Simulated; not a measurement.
Input for the program (plane-wave DFT), SnAs:

```yaml
crystal:
  lattice:
    - [0.0, 2.8405, 2.8405]
    - [2.8405, 0.0, 2.8405]
    - [2.8405, 2.8405, 0.0]
  atoms:
    - { symbol: Sn, position: [0.0, 0.0, 0.0] }
    - { symbol: As, position: [0.5, 0.5, 0.5] }
basis:
  ecutwfc: 420
kpoints:
  mp_grid: { grid: [6, 6, 6] }
hamiltonian:
  xc: revpbe
scf:
  occupations: { method: gaussian, width: 0.1 }
  lower_state_search: standard
output:
  forces: true
  stress: true
  eigenvalues: true
```

Command:

```bash
dft run input.yaml --threads 1 --pin off --max-ram 1331MiB --backend cpu --events-out ev --progress --plain --runs-dir out
```

Output, shortened (HF is the Harris–Foulkes energy, dr2 the density residual in eV):

```text
Pseudopotential: Sn, paw, valence charge 14, recommended cutoff 420 eV (normal)
Pseudopotential: As, paw, valence charge 15, recommended cutoff 420 eV (normal)
Crystal: 2 atoms, lattice volume = 45.837 Å³
Basis set: ecut = 420 eV, 893 PW (Γ), exchange–correlation on 54×54×54 points (8 copies of the dense FFT grid, shifted against one another)
Bands: 19, of which v1, the nominal top of the filled ones, is band 15 counted from 1 (14 counted from 0)
Symmetry: 48 space group operations
Space group: Fm-3m (ITA 225), of the structure as read, at distance tolerance 3.6e-5 Å
k-points: 16 of 216
PAW frozen core: Sn, regenerated for the run's functional, and the local potential with it (the file was generated under x = pbe(κ = 0.804, μ = 0.2195), c = pbe(β = 0.0667))
PAW frozen core: As, regenerated for the run's functional, and the local potential with it (the file was generated under x = pbe(κ = 0.804, μ = 0.2195), c = pbe(β = 0.0667))
Initial density: superposition of atomic densities, corrected by the library's trained network
SCF iter   1: HF=-10890.600447 eV  Δρ=2.64e-3  dr2=2.11e-3
SCF iter   2: HF=-10890.599249 eV  Δρ=7.14e-4  dr2=2.18e-4
SCF iter   3: HF=-10890.599202 eV  Δρ=3.97e-4  dr2=3.77e-5
SCF iter   4: HF=-10890.599212 eV  Δρ=8.72e-5  dr2=1.86e-6
SCF iter   5: HF=-10890.599212 eV  Δρ=3.26e-5  dr2=2.62e-7
SCF iter   6: F=-10890.599212 eV  HF=-10890.599212 eV  Δρ=7.92e-6  dr2=1.94e-8
SCF 1 converged in 6 iterations: F = -10890.599212 eV  dr2 = 1.94e-8
SCF converged after 6 iterations
Free energy (F): -10890.599212 eV
E sigma→0 (E₀):  -10890.597646 eV
Entropy (-TS):   -0.003132 eV (-1.566 meV/atom)
Fermi energy:    11.259497 eV
--- Forces (eV/Å), atoms counted from 1 ---
  atom   1  Sn    -0.00000000     0.00000000     0.00000000
  atom   2  As     0.00000000    -0.00000000    -0.00000000
--- Stress (GPa, compression-positive) ---
        5.750609       0.000000       0.000000
       -0.000000       5.750609      -0.000000
        0.000000      -0.000000       5.750609
  P = ⅓ Tr σ = 5.7506 GPa (57.506 kbar)
```

The inputs are trials, many of them unsound on purpose. Their numbers show the effect of the settings and aren't properties of the material. Forces of this functional on these PAW sets can be off by 10 %.

Wall-clock times with 2 atoms in the input: PBE single point, 1.9 s; revPBE single point, 2.5 s. They ran on one thread (processor not recorded). The times give a sense of scale, and aren't a controlled comparison. The program was a development build.
